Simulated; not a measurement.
Energy ranking of CaP3 structures

All numbers below come from DFT PBE, scalar-relativistic, plane waves, PAW. All cells share a 420 eV cutoff and Γ-centred k meshes spaced at most 0.3 Å⁻¹ (0.19 for metals, 2π included).

All energies are static (0 K, no zero-point motion). The comparison covers the computed candidates alone. The k mesh leaves about 4 meV/atom of noise in metals. No run is spin-polarised.

```
#                            started from         space group  atoms  V (Å³/atom)  ΔE (meV/atom)  gap on mesh (eV)  rattle test
1                           database cell         P-1 (No. 2)      8         20.3              0              0.08            -
2                          a rattled cell         P-1 (No. 2)      8         22.1             61              0.88            -
3  sites of a reported GeP3 cell, changed      R-3m (No. 166)      8         25.3            104              0.78            -
4                           a random cell          Cm (No. 8)      4         24.2            238              0.00            -
5             Ni3Sn (D0_19) type, changed  P6_3/mmc (No. 194)      8         22.3            462              0.00            -
6                       Cu3Au (L1_2) type     Pm-3m (No. 221)      4         17.7            561              0.00            -
7                                A15 type     Pm-3n (No. 223)      8         18.1            717              0.00  falls lower
```

The lowest structure: Space group P-1 (No. 2), triclinic, a = 5.612 Å, b = 5.632 Å, c = 5.692 Å, α = 70.2°, β = 79.6°, γ = 74.6°. Ca is coordinated by 6 P at 2.91–3.08 Å and 3 P at 3.26–3.37 Å (next P at 3.72 Å); around P on Wyckoff site i (2 atoms of the primitive cell) lie 2 P at 2.20–2.24 Å; P on Wyckoff site i (2 atoms of the primitive cell) has 3 P at 2.20–2.27 Å; P on Wyckoff site i (2 atoms of the primitive cell) is coordinated by 2 P at 2.21–2.23 Å. Its energy against the elements is -0.659 eV/atom. Energies over the elements count from the lowest elemental structures computed at the same level, with no empirical corrections.

```
Ca P
1.0
     5.61188    0.00000    0.00000
     1.50016    5.42837    0.00000
     1.02716    1.71345    5.32963
Ca P
2 6
Direct
  0.67478 0.64325 0.64943
  0.32522 0.35675 0.35057
  0.59889 0.80007 0.10348
  0.40111 0.19993 0.89652
  0.00427 0.20031 0.99906
  0.99573 0.79969 0.00094
  0.12677 0.82088 0.60534
  0.87323 0.17912 0.39466
```

The second: Space group P-1 (No. 2), triclinic, a = 5.613 Å, b = 5.710 Å, c = 5.818 Å, α = 103.4°, β = 94.9°, γ = 101.0°. Ca has 7 P at 2.91–3.13 Å and 2 P at 3.37–3.48 Å; around P on Wyckoff site i (2 atoms of the primitive cell) lie 2 P at 2.20–2.23 Å; P on Wyckoff site i (2 atoms of the primitive cell) has 3 P at 2.22–2.24 Å; P on Wyckoff site i (2 atoms of the primitive cell) is coordinated by 2 P at 2.20–2.22 Å.

**Question.** Which structure would take over first under pressure, if all were incompressible?

**Answer.** Number 6, Pm-3m (No. 221), has the least ΔE/ΔV: 561 meV/atom over 20.29 − 17.66 Å³/atom, about 34 GPa. This crude estimate ignores compression.

Time and hardware: 12 of the runs behind this needed 4 s to 9.8 min of wall time each (median 52 s), on one thread of Arm Neoverse V1 or Intel Xeon 6975P-C (Granite Rapids), where recorded. Launch command of the longest: `dft run input.yaml --threads 1 --pin off --max-ram 2560MiB --backend cpu --events-out ev --progress --plain --runs-dir out`. Some hosts were shared with other jobs. The program was a development build.
